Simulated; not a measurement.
# Ni3Ge (Pm-3m): equation of state

Aim: energy against volume of Ni3Ge in PBE, for its equilibrium volume and stiffness.

Everything below comes from runs of the program. Logs are shortened: lines on timing, memory, paths and dates and some standing lists are left out, and cuts for length are marked.

## 1. The structure

It takes space group Pm-3m (No. 221, cubic). Conventional cell: a = 3.530 Å, b = 3.530 Å, c = 3.530 Å, α = 90.00°, β = 90.00°, γ = 90.00°. Ge (site symmetry m-3m) is surrounded by 12 Ni at 2.50 Å. Ni (site symmetry 4/mmm) has 4 Ge at 2.50 Å and 8 Ni at 2.50 Å as nearest neighbours.

The cell comes from a database or a generator and needn't be the stable form of this composition.

## 2. Single point, PBE, collinear spin, ferromagnetic start, 10.34 Å³/atom (volume scaled by 0.94)

input.yaml reads:

```yaml
crystal:
  lattice:
    - [3.45826625, 0.0, 0.0]
    - [0.0, 3.45826625, 0.0]
    - [0.0, 0.0, 3.45826625]
  atoms:
    - { symbol: Ge, position: [0.0, 0.0, 0.0] }
    - { symbol: Ni, position: [0.5, 0.5, 0.0], spin: 1.0 }
    - { symbol: Ni, position: [0.0, 0.5, 0.5], spin: 1.0 }
    - { symbol: Ni, position: [0.5, 0.0, 0.5], spin: 1.0 }
hamiltonian:
  xc: pbe
  pseudopotentials: { kind: paw }
magnetization:
  spin_polarized: true
kpoints:
  mp_grid: { grid: [8, 8, 8] }
scf:
  occupations: { method: fermi_dirac, width: 0.05 }
output:
  forces: true
  stress: true
  eigenvalues: true
  write_density: true
  write_potential: true
  elf: true
  volumetric_format: npy
```

Potentials or basis: built-in PAW.

Command:

```
$ dft run input.yaml --threads 2 --pin off --max-ram 5120MiB --backend cpu --events-out ev --progress --plain --runs-dir out
```

The log of the run:

```text
Warning: RAYON_NUM_THREADS=2 ignored (pool sized by the plan → 2); use --threads N
Engine: dft, aarch64-unknown-linux-gnu
Pseudopotentials: kind: paw
Pseudopotential: Ge, paw, valence charge 14, recommended cutoff 420 eV (normal), Ge.paw
Pseudopotential: Ni, paw, valence charge 18, recommended cutoff 420 eV (normal), Ni.paw
Functional definition: PBE
  parameter kappa = 0.804
  parameter beta = 0.06672455060314922
  exchange = pbe_x(kappa = kappa, mu = beta*pi^2/3)
  correlation = pbe_c(beta = beta)
Crystal: 4 atoms, lattice volume = 41.359 Å³
Basis set: ecut = 420 eV, 799 PW (Γ), exchange–correlation on 48×48×48 points (8 copies of the dense FFT grid, shifted against one another)
Bands: 43, of which v1, the nominal top of the filled ones, is band 34 counted from 1 (33 counted from 0)
Symmetry: 48 space group operations
Space group: Pm-3m (ITA 221), of the structure as read, at distance tolerance 3.5e-5 Å
Magnetic group: BNS 221.92 (UNI 1594), of the structure as read, at distance tolerance 3.5e-5 Å
k-points: 35 of 512
Non-local potential: Ge, projectors of the file, l = 0: 2, l = 1: 2, l = 2: 3, l = 3: 1
Non-local potential: Ni, projectors of the file, l = 0: 3, l = 1: 2, l = 2: 3, l = 3: 1
PAW form: soft (Blöchl's): semilocal exchange-correlation on the pseudo side does not see the compensation charge
PAW one-centre angular grid: Ge, 590 points (default); XC on 64 Gauss nodes
PAW one-centre angular grid: Ni, 590 points (default); XC on 64 Gauss nodes
Initial density: superposition of atomic densities (chi_scale 0.1, normalization cell)
Starting moments: Σ|m| = 3 μB on 3 of 4 sites
Initial wavefunctions: pseudopotential atomic-orbital guess
Functional: x = pbe(κ = 0.804, μ = 0.2195149727645171), c = pbe(β = 0.06672455060314922)
iter 1 solved again at ethr=2.09e-3 eV; its pass at ethr=3.10e-3 eV (dr2=1.42e0 eV) is discarded
SCF iter   1: F=—  HF=-21810.552534 eV  |F-HF|=—  |Δ(HF+E_count)|=         —  Δρ=1.36e-1 (↑1.36e-1 ↓7.76e-2)  dr2=1.43e0  dr2_m=4.08e0  M=0.386 μB ∫|m|=0.559 μB  β_m=0.30  ethr=2.09e-3  ⟨swp⟩=1.2  Hψ=13700  notcnv=0
Mixer restart at iter 1: flushing history
preconditioner: auto → Kerker (q_TF=auto, 2.964 Å⁻¹)  [metal: Δε(μ)=0.006 eV  Ē_g=14.422 eV  σ=0.050 eV  W_gap=0.03  n_scr=18 (ndim 8)  ℏωp=38.3 eV  f_vac=0.000  D(μ)=3.20/eV (n_scr^D=32)]
spin=Collinear: Kerker preconditioning applied to the charge; magnetization (m = ρ↑ − ρ↓) channel mixes plain (no charge-response kernel on spin).
SCF iter   2: F=—  HF=-21811.013097 eV  |F-HF|=—  |Δ(HF+E_count)|=   4.61e-1  Δρ=9.58e-2 (↑6.96e-2 ↓9.58e-2)  dr2=6.14e-1  dr2_m=2.49e0  M=0.234 μB ∫|m|=0.381 μB  β_m=0.58  ethr=2.09e-3  ⟨swp⟩=2.1  Hψ=4463  notcnv=0
SCF iter   3: F=—  HF=-21813.981680 eV  |F-HF|=—  |Δ(HF+E_count)|=    2.97e0  Δρ=4.78e-2 (↑2.98e-2 ↓4.78e-2)  dr2=4.33e-1  dr2_m=5.35e-1  M=0.147 μB ∫|m|=0.244 μB  β_m=0.79  ethr=9.03e-4  ⟨swp⟩=2.9  Hψ=5664  notcnv=0  defer=152
SCF iter   4: F=—  HF=-21815.145578 eV  |F-HF|=—  |Δ(HF+E_count)|=    1.16e0  Δρ=3.69e-2 (↑1.87e-2 ↓3.69e-2)  dr2=9.91e-1  dr2_m=3.39e-2  M=0.039 μB ∫|m|=0.079 μB  β_m=0.77  ethr=6.36e-4  ⟨swp⟩=2.4  Hψ=4482  notcnv=0  defer=152
SCF iter   5: F=—  HF=-21814.975895 eV  |F-HF|=—  |Δ(HF+E_count)|=   1.70e-1  Δρ=6.05e-3 (↑6.05e-3 ↓2.61e-3)  dr2=1.02e-2  dr2_m=4.57e-3  M=0.022 μB ∫|m|=0.040 μB  β_m=0.81  ethr=6.36e-4  ⟨swp⟩=3.3  Hψ=5458  notcnv=0  defer=157
SCF iter   6: F=—  HF=-21814.978083 eV  |F-HF|=—  |Δ(HF+E_count)|=   2.19e-3  Δρ=5.75e-3 (↑5.75e-3 ↓4.58e-3)  dr2=2.21e-2  dr2_m=1.54e-4  M=0.012 μB ∫|m|=0.020 μB  β_m=0.84  ethr=1.50e-5  ⟨swp⟩=2.0  Hψ=5388  notcnv=0  defer=157
SCF iter   7: F=—  HF=-21814.977335 eV  |F-HF|=—  |Δ(HF+E_count)|=   7.49e-4  Δρ=1.47e-3 (↑6.17e-4 ↓1.47e-3)  dr2=1.04e-3  dr2_m=1.02e-4  M=-0.000 μB ∫|m|=0.001 μB  β_m=0.92  ethr=1.50e-5  ⟨swp⟩=2.0  Hψ=5012  notcnv=0  defer=157
SCF iter   8: F=—  HF=-21814.977671 eV  |F-HF|=—  |Δ(HF+E_count)|=   3.36e-4  Δρ=2.17e-4 (↑1.99e-4 ↓2.17e-4)  dr2=5.39e-5  dr2_m=8.19e-8  M=0.000 μB ∫|m|=0.001 μB  β_m=0.96  ethr=1.53e-6  ⟨swp⟩=2.0  Hψ=4165  notcnv=0  defer=157
SCF iter   9: F=—  HF=-21814.977666 eV  |F-HF|=—  |Δ(HF+E_count)|=   4.93e-6  Δρ=8.22e-5 (↑8.22e-5 ↓8.10e-5)  dr2=8.60e-6  dr2_m=1.02e-9  M=0.000 μB ∫|m|=0.000 μB  β_m=0.98  ethr=7.93e-8  ⟨swp⟩=2.0  Hψ=4256  notcnv=0  defer=157
SCF iter  10: F=—  HF=-21814.977665 eV  |F-HF|=—  |Δ(HF+E_count)|=   9.44e-7  Δρ=7.49e-6 (↑7.29e-6 ↓7.49e-6)  dr2=1.14e-7  dr2_m=1.63e-10  M=-0.000 μB ∫|m|=0.000 μB  β_m=0.99  ethr=1.26e-8  ⟨swp⟩=2.0  Hψ=4045  notcnv=0  defer=157
SCF iter  11: F=—  HF=-21814.977665 eV  |F-HF|=—  |Δ(HF+E_count)|=   2.23e-8  Δρ=1.20e-5 (↑1.20e-5 ↓1.12e-5)  dr2=1.54e-7  dr2_m=6.44e-11  M=-0.000 μB ∫|m|=0.000 μB  β_m=0.99  ethr=1.67e-10  ⟨swp⟩=2.0  Hψ=4933  notcnv=0  defer=157
SCF iter  12: F=-21814.977665 eV  HF=-21814.977665 eV  |F-HF|=4.17e-9  |Δ(HF+E_count)|=   2.42e-8  Δρ=2.09e-6 (↑2.09e-6 ↓1.65e-6)  dr2=4.12e-9  dr2_m=2.26e-11  M=-0.000 μB ∫|m|=0.000 μB  ethr=1.47e-10  ⟨swp⟩=11.1  Hψ=18911  notcnv=0
SCF 1 converged in 12 iterations: F = -21814.977665 eV  dr2 = 4.12e-9
WARN: the starting moments were not kept: the SCF closed with an absolute magnetisation of 9.7e-6 μB, where they sum to 3 μB in size (3 sites). That is at most 0.1 of that sum. Measured as dr2_m measures the in/out step, that magnetisation stands 7.0e-11 eV from none, at or under the dr2_threshold of 1.0e-7 eV: it is no larger than a step whose dr2_m would equal this threshold. The system may hold no moment; this SCF shows only that its start led to no more than that. To try another start: raise the starting moments (crystal.atoms[].spin, magnetization.per_species, magnetization.initial_magnetization, or on a non-collinear deck that types none of these the spinor_matrix: blocks that start its atoms; where the total moment is fixed, keep their sum and leave initial_magnetization as it is; typed ones take the place of any that the run laid by itself, positive ones on a crystal's lanthanoids without a Hubbard term where scf.initial_density.shell_occupations: [] is typed) or, if the notice of its spin-set hold's release reads "site moments contracting" or "site moments show no strong build", lengthen the hold (scf.mixing.spin_hold: { on: { confirm: 4 } }). Each may lead to a state that holds a moment. A second SCF, from the converged charge density, with the starting moments and any scf.initial_density.shell_occupations laid on it anew, would have followed, and was not run: the deck does not ask for one (magnetization.retry_lost_moments is false, the default). To let it run, set magnetization.retry_lost_moments: true and run the deck again, where that key's refused combinations let it; where memory then withholds it, that run's warning says so.
SCF converged after 12 iterations
Magnetization: -0.0000 μB (34.0000 up, 34.0000 down)
Absolute magnetization: 0.0000 μB (∫|ρ↑−ρ↓|, with the PAW one-centre terms)
Spin contamination: 0.0000 ħ² per cell (⟨S²⟩ above its minimum at these occupations)
Per-site moments (μB) at R_I (Å): [(2.2255530763983738e-7, 1.0087124505659737), (-2.5477539267990853e-6, 1.0087124505659737), (-2.547753926998161e-6, 1.0087124505659737), (-2.547753927217675e-6, 1.0087124505659737)]
Free energy (F): -21814.977665 eV
Harris-Foulkes:  -21814.977665 eV  (|F-HF|=4.17e-9)
Internal energy: -21814.960240 eV  (E = F + TS)
E sigma→0 (E₀):  -21814.968953 eV
Entropy (-TS):   -0.017424 eV (-4.356 meV/atom)
Fermi energy:    20.215663 eV
--- Per-component energies (eV) ---
  E_band       = -742.533580
  E_kinetic    = 974.017527
  E_local      = -11810.257417  (includes V_loc(G=0)·N_el)
  E_nonlocal   = 2332.111489
  E_hartree    = 5031.321443
  E_xc         = -335.811679
  E_vxc        = -400.754853  (∫ρ·V_xc dr)
  E_paw        = -6915.643667  (= ΣΔE_a)
  E_vpaw       = -1900.287375  (= ΣTr[D̂ρ^β])
  E_aug_tail   = 0.001734  (compensation charges beyond the density's cutoff)
  E_ewald      = -11090.699671
  E_smearing   = -0.017424  (= −TS)
  E_closure    = 0.000000  (closes the sum)
  Σ components = -21814.977665   (vs F -21814.977665, Δ=0.00e0)
--- Forces (eV/Å), atoms counted from 1 ---
  atom   1  Ge    -0.00000000    -0.00000000     0.00000000
  atom   2  Ni    -0.00000000    -0.00000000     0.00000000
  atom   3  Ni     0.00000000    -0.00000000     0.00000000
  atom   4  Ni    -0.00000000    -0.00000000    -0.00000000
  max |Σ_I F_I| component: 5.13e-29 eV/Å
--- Stress (GPa, compression-positive) ---
       24.927755       0.000000       0.000000
       -0.000000      24.927755       0.000000
       -0.000000       0.000000      24.927755
  P = ⅓ Tr σ = 24.9278 GPa (249.278 kbar)
--- Band table (eV; the first three rows and the last of 70) ---
  k-point 0 ↑: bands = ["-83.0417", "-82.9982", "-82.9982", "-43.5337", "-43.5337", "-43.5337", "-43.4645", "-43.4645", "-43.4645", "-43.2876", "-43.2876", "-43.2876", "-4.5564", "-4.5564", "-4.5373", "-4.5373", "-4.5373", "7.0847", "14.8967", "16.0252", "16.0252", "16.4788", "16.4788", "16.4788", "18.6159", "18.6159", "18.6159", "19.1076", "19.1076", "19.1076", "19.5559", "19.5559", "19.8986", "20.2543", "20.2543", "20.2543", "24.7265", "27.4359", "27.4359", "31.1908", "31.1908", "31.1908", "34.2137"]
  k-point 1 ↑: bands = ["-83.0402", "-82.9996", "-82.9982", "-43.5302", "-43.5302", "-43.5290", "-43.4657", "-43.4657", "-43.4649", "-43.2931", "-43.2900", "-43.2900", "-4.5554", "-4.5514", "-4.5372", "-4.5372", "-4.5370", "7.2720", "14.9068", "15.7087", "16.1557", "16.4481", "16.4481", "16.5257", "18.1904", "18.1904", "18.5598", "18.6025", "19.3653", "19.3653", "19.5334", "19.5547", "19.8159", "20.2545", "20.6159", "20.6159", "25.1649", "27.4117", "28.1111", "30.6833", "30.7286", "30.7286", "33.5338"]
  k-point 2 ↑: bands = ["-83.0361", "-83.0037", "-82.9981", "-43.5210", "-43.5210", "-43.5167", "-43.4691", "-43.4691", "-43.4657", "-43.3073", "-43.2958", "-43.2958", "-4.5531", "-4.5394", "-4.5369", "-4.5369", "-4.5364", "7.8116", "14.1306", "15.5365", "16.3370", "16.3370", "16.5143", "16.6510", "17.8687", "17.8687", "18.1551", "18.4122", "19.2321", "19.2321", "19.3068", "19.4865", "19.6382", "20.2551", "21.7036", "21.7036", "25.4585", "27.3432", "29.0331", "29.1572", "29.1572", "31.0680", "32.2926"]
  k-point 34 ↓: bands = ["-83.0125", "-83.0125", "-83.0125", "-43.5599", "-43.5599", "-43.5599", "-43.4856", "-43.4014", "-43.4014", "-43.4014", "-43.2523", "-43.2523", "-4.5535", "-4.5535", "-4.5535", "-4.5063", "-4.5063", "10.8216", "15.7620", "15.7620", "15.7620", "16.0701", "16.0701", "16.0701", "17.8151", "17.8151", "17.8151", "18.7264", "18.7264", "18.7264", "18.9354", "18.9354", "19.4972", "19.9961", "19.9961", "19.9961", "21.1422", "24.7305", "24.7305", "24.7305", "38.3958", "38.3958", "38.3958"]
```

Run time: 12 s. Hardware: 2 threads of Arm Neoverse N1, shared host; peak memory 0.43 GiB.

Results:

| Property | Result |
| --- | --- |
| Free energy | -21814.9777 eV |
| Pressure | 24.9 GPa |
| Band gap on the k mesh | none (metal or under the smearing width) |
| Net moment | 0.00 μB per cell |
| Absolute moment | 0.00 μB per cell |

Caveat: the starting moments weren't kept.

## 3. Single point, PBE, collinear spin, ferromagnetic start, 10.56 Å³/atom (volume scaled by 0.96)

input.yaml: that of step 2 with these lines changed.

```diff
@@ -2,5 +2,5 @@
   lattice:
-    - [3.45826625, 0.0, 0.0]
-    - [0.0, 3.45826625, 0.0]
-    - [0.0, 0.0, 3.45826625]
+    - [3.4826210401, 0.0, 0.0]
+    - [0.0, 3.4826210401, 0.0]
+    - [0.0, 0.0, 3.4826210401]
   atoms:
@@ -23,5 +23 @@
   eigenvalues: true
-  write_density: true
-  write_potential: true
-  elf: true
-  volumetric_format: npy
```

Potentials or basis: built-in PAW.

Command:

```
$ dft run input.yaml --threads 2 --pin off --max-ram 5120MiB --backend cpu --events-out ev --progress --plain --runs-dir out
```

Run time: 9.6 s. Hardware: 2 threads of Arm Neoverse N1, shared host; peak memory 0.43 GiB.

The run converged. Its results:

* Free energy: -21815.0974 eV
* Pressure: 18.8 GPa
* Band gap on the k mesh: none (metal or under the smearing width)
* Net moment: 0.00 μB per cell
* Absolute moment: 0.00 μB per cell

Caveat: the starting moments weren't kept.

## 4. Single point, PBE, collinear spin, ferromagnetic start, 10.78 Å³/atom (volume scaled by 0.98)

input.yaml: that of step 3 with these lines changed.

```diff
@@ -2,5 +2,5 @@
   lattice:
-    - [3.4826210401, 0.0, 0.0]
-    - [0.0, 3.4826210401, 0.0]
-    - [0.0, 0.0, 3.4826210401]
+    - [3.5066398753, 0.0, 0.0]
+    - [0.0, 3.5066398753, 0.0]
+    - [0.0, 0.0, 3.5066398753]
   atoms:
```

Command:

```
$ dft run input.yaml --threads 2 --pin off --max-ram 5120MiB --backend cpu --events-out ev --progress --plain --runs-dir out
```

It took 9.8 s on 2 threads of Arm Neoverse N1, shared host; peak memory 0.44 GiB.

Results (log left out):

| Property | Result |
| --- | --- |
| Free energy | -21815.1854 eV |
| Pressure | 13.3 GPa |
| Band gap on the k mesh | none (metal or under the smearing width) |
| Net moment | 0.00 μB per cell |
| Absolute moment | 0.00 μB per cell |

Caveat: the starting moments weren't kept.

## 5. Single point, PBE, collinear spin, ferromagnetic start, 11.00 Å³/atom

input.yaml: that of step 4 with these lines changed.

```diff
@@ -2,5 +2,5 @@
   lattice:
-    - [3.5066398753, 0.0, 0.0]
-    - [0.0, 3.5066398753, 0.0]
-    - [0.0, 0.0, 3.5066398753]
+    - [3.5303341067, 0.0, 0.0]
+    - [0.0, 3.5303341067, 0.0]
+    - [0.0, 0.0, 3.5303341067]
   atoms:
```

Command:

```
$ dft run input.yaml --threads 2 --pin off --max-ram 5120MiB --backend cpu --events-out ev --progress --plain --runs-dir out
```

It took 10 s on 2 threads of Arm Neoverse N1, shared host; peak memory 0.44 GiB.

Results (log left out):

```yaml
Free_energy: -21815.2451 eV
Pressure: 8.5 GPa
Band_gap_on_the_k_mesh: none (metal or under the smearing width)
Net_moment: 0.00 μB per cell
Absolute_moment: 0.00 μB per cell
```

Caveat: the starting moments weren't kept.

## 6. Single point, PBE, collinear spin, ferromagnetic start, 11.22 Å³/atom (volume scaled by 1.02)

input.yaml: that of step 5 with these lines changed.

```diff
@@ -2,5 +2,5 @@
   lattice:
-    - [3.5303341067, 0.0, 0.0]
-    - [0.0, 3.5303341067, 0.0]
-    - [0.0, 0.0, 3.5303341067]
+    - [3.5537144841, 0.0, 0.0]
+    - [0.0, 3.5537144841, 0.0]
+    - [0.0, 0.0, 3.5537144841]
   atoms:
```

Potentials or basis: built-in PAW.

Command:

```
$ dft run input.yaml --threads 2 --pin off --max-ram 5120MiB --backend cpu --events-out ev --progress --plain --runs-dir out
```

Wall time 10 s (2 threads of Arm Neoverse N1, shared host); peak memory 0.44 GiB.

Results (log left out):

```yaml
Free_energy: -21815.2793 eV
Pressure: 4.1 GPa
Band_gap_on_the_k_mesh: none (metal or under the smearing width)
Net_moment: 0.00 μB per cell
Absolute_moment: 0.00 μB per cell
```

Caveat: the starting moments weren't kept.

## 7. Single point, PBE, collinear spin, ferromagnetic start, 11.44 Å³/atom (volume scaled by 1.04)

input.yaml: that of step 6 with these lines changed.

```diff
@@ -2,5 +2,5 @@
   lattice:
-    - [3.5537144841, 0.0, 0.0]
-    - [0.0, 3.5537144841, 0.0]
-    - [0.0, 0.0, 3.5537144841]
+    - [3.5767911988, 0.0, 0.0]
+    - [0.0, 3.5767911988, 0.0]
+    - [0.0, 0.0, 3.5767911988]
   atoms:
```

Command:

```
$ dft run input.yaml --threads 2 --pin off --max-ram 5120MiB --backend cpu --events-out ev --progress --plain --runs-dir out
```

Wall time 10 s (2 threads of Arm Neoverse N1, shared host); peak memory 0.44 GiB.

The run converged. Its results:

- Free energy: -21815.2909 eV
- Pressure: 0.2 GPa
- Band gap on the k mesh: none (metal or under the smearing width)
- Net moment: 0.00 μB per cell
- Absolute moment: 0.00 μB per cell

Caveat: the starting moments weren't kept.

## 8. Single point, PBE, collinear spin, ferromagnetic start, 11.66 Å³/atom (volume scaled by 1.06)

input.yaml: that of step 7 with these lines changed.

```diff
@@ -2,5 +2,5 @@
   lattice:
-    - [3.5767911988, 0.0, 0.0]
-    - [0.0, 3.5767911988, 0.0]
-    - [0.0, 0.0, 3.5767911988]
+    - [3.5995739226, 0.0, 0.0]
+    - [0.0, 3.5995739226, 0.0]
+    - [0.0, 0.0, 3.5995739226]
   atoms:
@@ -23 +23,5 @@
   eigenvalues: true
+  write_density: true
+  write_potential: true
+  elf: true
+  volumetric_format: npy
```

Command:

```
$ dft run input.yaml --threads 2 --pin off --max-ram 5120MiB --backend cpu --events-out ev --progress --plain --runs-dir out
```

Run time: 15 s. Hardware: 2 threads of Arm Neoverse N1, shared host; peak memory 0.44 GiB.

The run converged. Its results:

| Property | Result |
| --- | --- |
| Free energy | -21815.2823 eV |
| Pressure | -3.3 GPa |
| Band gap on the k mesh | none (metal or under the smearing width) |
| Net moment | 0.00 μB per cell |
| Absolute moment | 0.00 μB per cell |

Caveat: the starting moments weren't kept.

## 9. Equation of state, PBE, collinear spin, ferromagnetic start

Potentials or basis: built-in PAW.

No new run: the results of the series are fitted here.

Results:

| Item | Value |
| --- | --- |
| Equilibrium volume | 11.45 Å³/atom |
| Bulk modulus | 190 GPa |
| Pressure derivative of the bulk modulus | 4.8 |

Energy against volume, from the lowest point:
| volume (Å³/atom) | energy (meV/atom) |
| --- | --- |
| 10.340 | 78.32 |
| 10.560 | 48.38 |
| 10.780 | 26.37 |
| 11.000 | 11.47 |
| 11.220 | 2.91 |
| 11.440 | 0.00 |
| 11.660 | 2.15 |
